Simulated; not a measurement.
**Compressing TaRu**

Computed with an electronic-structure code, DFT PBEsol, scalar-relativistic, plane waves, PAW. (420 eV cutoff, 14×14×12 k-mesh, Gaussian smearing of 0.10 eV, no spin polarisation)

Starting point, cell and atoms relaxed:

```
Ta Ru
1.0
     3.02346    0.00000    0.00000
     0.00000    3.02346    0.00000
     0.00000    0.00000    3.38723
Ta Ru
1 1
Cartesian
  1.5117 1.5117 1.6936
  0.0000 0.0000 0.0000
```

Cell and atoms are relaxed at each pressure within the symmetry of the start, at zero temperature, so transitions that lower the symmetry aren't seen. The k-mesh given is that at zero pressure and may differ at others. a, b and c are the lengths of the cell vectors above.

Spin–orbit coupling is left out, which can shift energies with elements as heavy as these.

Pressures computed: -2, 2, 5, 10, 20, 40 GPa.

Q: At which pressure does the cell have a = 3.006, b = 3.006 and c = 3.367 Å?

A: About 5 GPa, where V/V0 = 0.983.

Timing: 7 of the runs behind this (inputs of 2 atoms) took 11 to 78 s of wall time each (median 13 s), on one thread of AMD EPYC 9R45 (Zen 5) or Arm Neoverse N1. For example: PBEsol cell relaxation, 78 s. The hosts were shared, and the program was a development build.
